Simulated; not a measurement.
One structure, 3 elements: ZnO, CdO, HgO

Plane-wave DFT with scalar-relativistic PAW potentials, cutoff 420 eV, Γ-centred meshes chosen by cell and gap, Gaussian smearing with energies taken to zero width. Every cell was relaxed (cell and atoms) in a run of its own, within the symmetry of its start. Functional: PBEsol.

All members share space group F-43m and the same sites; only the element on one set of sites changes (Zn, Cd, Hg). Members needn't be the stable form of their composition. Energies over the elements, where given, are against the elements' standard states in the same functional (H₂, N₂, O₂ and halogens uncorrected, Hg as a solid). The first member:

Space group F-43m (No. 216). a = 4.549 Å, b = 4.549 Å, c = 4.549 Å, α = 90.00°, β = 90.00°, γ = 90.00°
```
atom site symmetry x y z
  Zn    4a      -43m  0.0000  0.0000  0.0000
   O    4c      -43m  0.2500  0.2500  0.2500
```

How do size, gap and binding change down the group?

```tsv
compound	V (Å³/atom)	a (Å)	gap on mesh (eV)	energy over elements (eV/atom)
ZnO	11.77	4.549	0.60	-1.464
CdO	16.12	5.052	0.00	-1.008
HgO	17.54	5.196	0.00	-0.212
```

Over the series the volume grows at each step down the group; a gap opens only for Zn (gaps under about 0.1 eV aren't resolved; a zero can be real, or an error of the semilocal functional, which closes small gaps); binding against the elements weakens.

Spin-orbit coupling is left out, which matters for the bands of heavy elements.

Run times: 7 timed runs behind this took 0.83 to 61 s of wall time each (median 4.8 s), on 1 to 4 threads of Intel Xeon 6975P-C (Granite Rapids) or Intel Xeon Platinum 8488C (Sapphire Rapids), where recorded. Launch command of the longest: `dft run input.yaml --threads 1 --pin off --max-ram 2560MiB --backend cpu --events-out ev --progress --plain --runs-dir out`. Some hosts were shared, so the times are rough. The program was a development build.
